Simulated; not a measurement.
How MgO converges under different mixers and occupations

The cell (2 atoms) is MgO as an experimental structure (space group Fm-3m). The computed pressure is over 10 GPa in size, so the cell is far from the computed equilibrium volume. Source: COD entry 9006475, which need not be the ambient phase.

```yaml
crystal:
  lattice:
    - [0.00000, 2.18705, 2.18705]
    - [2.18705, 0.00000, 2.18705]
    - [2.18705, 2.18705, 0.00000]
  atoms:
    - { symbol: Mg, position: [0.00000, 0.00000, 0.00000] }
    - { symbol: O, position: [0.50000, 0.50000, 0.50000] }
```

Numbers behind element symbols give the atom's place in this list.

Theory: development build ahead of 0.2.0, DFT, r2SCAN, PAW, plane waves, scalar-relativistic.

- Plane-wave cutoff: 500 eV
- k-point mesh: 8×8×8 (Γ-centred)
- Occupations: Fermi–Dirac smearing, 0.05 eV
- Valence electrons: 16
- Spin: off

The starting density is a sum of atomic densities corrected by a trained network, so it is already close to self-consistency.

Gaps of semilocal functionals run low against measured ones.

The run was started with:
```sh
dft run input.yaml --threads 2 --pin off --max-ram 5120MiB --backend cpu --events-out ev --progress --plain --runs-dir out
```

Machine: 2 threads of Arm Neoverse V2, on a shared host.

Each row changes the named settings. The search for lower states is off throughout, and rows that name a mixer don't switch to direct minimisation unless they say so. “A, then B” is a new run with the settings A changed by B. Counts include iterations that the program adds to test a close or to solve more bands, and some failed runs stop two short of their limit.

```csv
settings,iteration limit,outcome,wall time (s),result against the default run
default SCF settings,default,converged in 6 iterations,0.98,reference
"cold smearing, width 0.5 eV",100,converged in 6 iterations,0.78,"free energy unchanged, zero-width estimate unchanged"
"Broyden, β 0.7, preconditioner Resta",100,converged in 6 iterations,0.84,the same free energy
"Fermi–Dirac width 0.01 eV, no switch to direct minimisation",100,converged in 6 iterations,0.85,"free energy unchanged, zero-width estimate unchanged"
"Fermi–Dirac width 0.0005 eV, no switch to direct minimisation",100,converged in 6 iterations,0.9,"free energy unchanged, zero-width estimate unchanged"
"MSR1 mixing, preconditioner none",100,converged in 6 iterations,0.88,the same free energy
"MSR1 mixing, preconditioner Kerker",100,converged in 7 iterations,0.87,the same free energy
unknown mixer pulay2,default,input refused,0.02,"YAML parse error: error: line 19 column 24: unknown variant `pulay2`, expected one of auto, anderson, broyden, msr1 [...]"
iteration limit 10,10,converged in 6 iterations,0.83,the same free energy
"linear mixing, β 0.05, no preconditioner",100,not converged after 100 iterations,4.4,slow
"linear mixing, β 0.05, no preconditioner, then β raised to 0.5",100,converged in 9 iterations,0.93,the same free energy
"linear mixing, β 0.05, no preconditioner, then iteration limit raised to 200",200,converged in 104 iterations,4.7,the same free energy
"linear mixing, β 0.05, no preconditioner, then mixing history raised to 8",100,converged in 9 iterations,0.99,the same free energy
direct minimisation,150,converged in 5 iterations,1.6,the same free energy
```

With the default settings (MSR1 mixing, preconditioner none) the run converges, with a gap of 4.56 eV on the k-mesh. At the default threshold and band count the same state takes 5 iterations at best (“direct minimisation”) and 104 at worst (“linear mixing, β 0.05, no preconditioner, then iteration limit raised to 200”). 2 of 14 runs gave no result.
